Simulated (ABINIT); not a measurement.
Crystal: HgS.

```xyz
2
Lattice="0.0000 2.7908 2.7908 2.7908 0.0000 2.7908 2.7908 2.7908 0.0000" Properties=species:S:1:pos:R:3 pbc="T T T"
Hg    0.0000    0.0000    0.0000
S     2.7908    2.7908    2.7908
```

Measurements of this composition are mostly on another form, of space group No. 152.

Base run:

* Program: ABINIT 10.8.3 (patched build)
* Functional: WC
* Potentials or basis: JTH PAW PBE v2.0
* Cutoff: 544 eV
* k mesh: 8 × 8 × 8
* Occupations: fermi-dirac, width 0.05 eV
* Spin: spin-orbit coupling, no magnetisation

Its results: band gap on the k mesh none (metal or under the smearing width); pressure -5.1 GPa.

**Question.** After a change of settings the same cell gave: band gap on the k mesh none (metal or under the smearing width); pressure -4.5 GPa. Which change was it?
A. functional from WC to PW91; spin from spin-orbit coupling, no magnetisation to no spin polarisation
B. functional from WC to RPBE; spin from spin-orbit coupling, no magnetisation to no spin polarisation
C. spin from spin-orbit coupling, no magnetisation to no spin polarisation

**Answer.** C.

Caveats: the PAW data sets were made with another functional, which shifts forces and pressure a little; spin-orbit coupling is left out, which moves the levels of the heavy elements (some runs).

Run times: 5 timed runs behind this (inputs of 2 atoms) needed 80 s to 12 min of wall time each (median 1.9 min), on one thread of Arm Neoverse N1 or Arm Neoverse V1. For example: WC band structure, 80 s; RPBE band structure, 84 s; PW91 band structure, 1.9 min; WC band structure with spin-orbit coupling, 12 min. This isn't a like-for-like benchmark. The hosts were shared with other jobs.
